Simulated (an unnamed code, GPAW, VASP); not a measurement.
**SiC: 3 runs at one level of theory**

```
Si C
1.0
     0.00000    2.17900    2.17900
     2.17900    0.00000    2.17900
     2.17900    2.17900    0.00000
Si C
1 1
Direct
  0.00000 0.00000 0.00000
  0.75000 0.75000 0.75000
```

Alike in all runs: task single point; functional PBE; k mesh 10 × 10 × 10; occupations gaussian, width 0.021 eV; no spin polarisation; no spin-orbit coupling. Pressure is positive in compression and, in plane waves, holds the error of the finite cutoff.

```tsv
program and potentials	plane-wave cutoff (eV)	notes	band gap (eV)	pressure (GPa)
unnamed code, all-electron LAPW, scalar-relativistic	-	-	1.36	3.28
GPAW, GPAW PAW data sets (gpaw-data 1.2.1)	800	-	1.35	4.51
VASP, PBE PAW files C, Si, 520 eV	520	-	1.36	3.21
```

The band gap spans 1.35 (GPAW, GPAW PAW data sets (gpaw-data 1.2.1)) to 1.36 eV (unnamed code, all-electron LAPW, scalar-relativistic), with all-electron results at 1.36. The pressure spans 3.21 (VASP, PBE PAW files C, Si, 520 eV) to 4.51 GPa (GPAW, GPAW PAW data sets (gpaw-data 1.2.1)), with all-electron results at 3.28. The gap is indirect and read on the mesh alone.

Differences between rows come from potentials, basis sets and numerical settings, since the functional is the same but for its coding. Runs on potential files found faulty are left out.

The three calculations agree closely on the band gap of zinc-blende SiC, but less well on the pressure. The gap separates valence states of mainly C 2p character from antibonding conduction states with a large Si contribution. The polarity of the Si–C bond, which follows from carbon's higher electronegativity, helps to open it. At about 1.36 eV it is still well below the measured gap of cubic SiC, as expected from a semilocal functional whose Kohn–Sham gap lacks the derivative discontinuity. Agreement between the codes therefore confirms the PBE value, not the physical gap.

The positive pressure in every row suggests that PBE would expand this cell, in line with its usual tendency to underbind solids slightly. GPAW gives 4.51 GPa against 3.28 GPa in the all-electron calculation, possibly because its data sets describe the volume dependence of the energy differently. The near-identical gaps show that agreement in band energies at a fixed geometry does not guarantee equal agreement in the equation of state.

Run times:

|  | unnamed code | GPAW | VASP |
| --- | --- | --- | --- |
| wall time | 11 s | - | - |
| run on | 1 thread | 1 thread | 1 core |
| processor | Intel Xeon at 2.5 GHz (Skylake/Cascade Lake) | Intel Xeon Platinum 8488C (Sapphire Rapids) | Intel Xeon Platinum 8488C (Sapphire Rapids) |
| launch command | `dft run input.yaml --threads 1 --pin off --max-ram 3072MiB --backend cpu --events-out ev --progress --plain --runs-dir out` | `OMP_NUM_THREADS=1 python run.py` | `mpirun -np 1 vasp_std > vasp.out` |

Each time is that of a single run on a shared host, so it is rough. A run may also have computed things that aren't shown. The unnamed code was a development build.
